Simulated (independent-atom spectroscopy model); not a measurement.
Peak areas are calculated for a homogeneous solid (computed cross sections, dipole angular factors, TPP-2M paths, tabulated binding energies of the elements, no chemical shifts). The TPP-2M gap parameter is set to 0, which shortens the paths if the solid is an insulator. Listed are full shells bound by more than 14 eV, with kinetic energy above 150 eV and area above 1 % of the strongest (a doublet is listed only if both partners pass the cuts on binding and kinetic energy, and then whole if its stronger partner passes 1 %); Auger lines and the 2s levels of N, O and F are left out, and shallow levels are bands in real solids. Conditions: photon energy 1486.7 eV, 60° between source and analyser; density 4.015 g/cm³.

Problem. Which composition gives this spectrum?

```csv
binding energy (eV),relative intensity
54.7,1.1
75.1,19.8
77.3,10.3
122.5,11.7
532.0,53.8
932.7,100.0
952.3,50.3
1096.7,27.4
```

In this model the signal per atom, relative to the largest, is 0.00714 for the peak at 54.7, 1.00 for the peak at 932.7, 0.269 for the peak at 532.0.

A. LiCuO₂
B. Li₃Cu₂O₄
C. Li₃CuO₃
D. Li₂CuO₂

Solution. B. Assignments: 54.7 Li 1s, 75.1 Cu 3p3/2, 77.3 Cu 3p1/2, 122.5 Cu 3s, 532.0 O 1s, 932.7 Cu 2p3/2, 952.3 Cu 2p1/2, 1096.7 Cu 2s. Intensity over signal per atom gives Li 1.1/0.00714 ≈ 150, Cu 100.0/1.00 ≈ 100, O 53.8/0.269 ≈ 200, in the ratio 3 : 2 : 4.
